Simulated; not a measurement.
Relaxing samarium (Sm-type (9R))

Method: DFT, revPBE, plane waves (420 eV) with PAW, scalar-relativistic. The PAW files were generated under PBE, with cores re-solved for the functional.

k-point mesh 10×10×10, Fermi-Dirac smearing 0.05 eV, starting moments 5.00 ×3 μB. Cell and atoms relax.

Starting structure:

```yaml
crystal:
  lattice:
    - [1.8104369843, 1.0452562802, 8.7497283446]
    - [-1.8104369843, 1.0452562802, 8.7497283446]
    - [0.0, -2.0905125605, 8.7497283446]
  atoms:
    - { symbol: Sm, position: [1.0, 0.0, 0.0], spin: 5.0 }
    - { symbol: Sm, position: [0.22222, 0.22222, 0.22222], spin: 5.0 }
    - { symbol: Sm, position: [0.77778, 0.77778, 0.77778], spin: 5.0 }
hamiltonian:
  xc: revpbe
  pseudopotentials:
    kind: paw
    paw:
      Sm: "pseudopotentials/Sm.paw"
basis:
  ecutwfc: 420
  fft_grid_basis: typed
kpoints:
  mp_grid: { grid: [10, 10, 10], shift: [0, 0, 0] }
magnetization:
  spin_polarized: true
scf:
  occupations: { method: fermi_dirac, width: 0.05 }
relax:
  max_steps: 60
  f_tol: 0.01
  cell: {}
```

Task: What cell does the relaxation end in?

Result: R-3m (spin ignored) with a = 3.906 Å, c = 28.320 Å (c/a = 7.251); 41.57 Å³ per atom against 33.12 at the start (25.5 %).

Task: How much energy does the relaxation gain?

Result: 106.8 meV per atom.

Task: Which magnetic state does it end in?

Result: ferromagnetic, net 6.70 μB per atom; moments 6.23 ×3 μB.

Real samarium is trivalent; semilocal functionals lean to a larger, divalent-like cell.

The f occupation was not exhaustively searched.

Cost: the revPBE relaxation behind this (3 atoms in its input) took 10 min of wall time on 4 threads (processor not recorded). The program was a development build.
